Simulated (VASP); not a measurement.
A run of VASP 6.6.1:

Contents of INCAR:

```
ALGO = Normal
EDIFF = 1E-7
EDIFFG = -0.005
ENCUT = 600
GGA = PE
IBRION = 2
ISIF = 3
ISMEAR = 0
KPAR = 4
LASPH = T
LCHARG = F
LREAL = F
LWAVE = F
NELM = 80
NSW = 90
PREC = Accurate
SIGMA = 0.03
```

Contents of KPOINTS:

```
k-points
0
Gamma
  6 8 4
```

The input POSCAR:

```
ZrSe3                                   
1.0
    5.4856638989      0.0000000000     -0.0081257305
    0.0000000000      3.7816766719      0.0000000000
   -1.2623955194      0.0000000000     10.1473896748
  Zr              Se            
     2     6
Direct
     0.2841457595334491    0.2500000000000000    0.6462546629385844
     0.7158542404665512    0.7500000000000000    0.3537453370614157
     0.7618503569253948    0.2500000000000000    0.5508268317585270
     0.2381496430746053    0.7500000000000000    0.4491731682414732
     0.4620119833449814    0.2500000000000000    0.1928152603200594
     0.5379880166550184    0.7500000000000000    0.8071847396799409
     0.8955848724776639    0.2500000000000000    0.1933870617966392
     0.1044151275223362    0.7500000000000000    0.8066129382033608
```

Potentials or basis: VASP PAW PBE potentials, release 64 (Zr_sv, Se).

The run is started by

```sh
$ cat potpaw_PBE.64/Zr_sv/POTCAR potpaw_PBE.64/Se/POTCAR > POTCAR
$ mpirun -np 4 vasp_std > vasp.out
```

Hardware: 4 MPI ranks on Intel(R) Xeon(R) 6975P-C (Granite Rapids) (shared host).

**Question.** Estimate the wall time of this run.

**Answer.** Wall time 3.4 min on 4 MPI ranks on Intel(R) Xeon(R) 6975P-C (Granite Rapids), with other jobs on the host, peak memory 0.72 GiB a rank. Counts: scf iterations 29, k points 70, ion steps 3.
